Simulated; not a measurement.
# ZrPt₃: pressure against volume

ZrPt₃, Pm-3m, a = 4.022 Å. The structure is a COD entry; whether it is the stable form wasn't checked. The program: r2SCAN, PAW, 500 eV, Γ-centred 10×10×10 mesh on 4 atoms, Gaussian smearing 0.10 eV; no spin polarisation. Symmetry fixes shape and atoms, so the cell is only scaled; pressure is positive in compression.

| V (Å³/atom) | P (GPa) |
| --- | --- |
| 14.314 | ? |
| 14.801 | 28.60 |
| 15.289 | 17.34 |
| 15.777 | 7.91 |
| 16.265 | 0.00 |
| 16.753 | -6.62 |
| 17.241 | -12.15 |
| 17.892 | -18.14 |

Question: Take V0 = 16.265 Å³/atom, fit the third-order Birch–Murnaghan form to the other rows, and predict the missing pressure.

Answer: With the Eulerian strain f = ½[(V0/V)^(2/3) − 1] and y = P/[3f(1 + 2f)^(5/2)], the form is the line y = B0 + 1.5 B0 (B0′ − 4) f. Rows (f, y): 0.03245, 251.0; 0.02106, 247.6; 0.01026, 244.3; -0.00976, 237.5; -0.01905, 234.3; -0.03079, 230.2. Means f = 0.0006950, y = 240.82; Σ(Δf)² = 0.003005, ΣΔfΔy = 0.9924; the slope is their ratio. y = 240.6 + 330.3 f GPa, so B0 = 240.6 GPa and B0′ = 4 + 2 × (330.3)/(3 × 240.6) = 4.92. At V = 14.314, f = 0.04446, y = 255.29 and P = 42.13 GPa. The run gave 42.03 GPa, so the fit is 0.10 GPa too high, a small miss on the scale of the series.

Spin–orbit coupling is left out, which can shift energies with elements as heavy as these.

Wall time of the runs with 4 atoms in the input, where recorded: r2SCAN single point (7 runs), 13 to 21 s each; r2SCAN cell relaxation, 88 s. They ran on one thread of Arm Neoverse V2 or virtual AMD Turin (Zen 5). The times give a sense of scale, and aren't a controlled comparison. The hosts were shared, and the program was a development build.
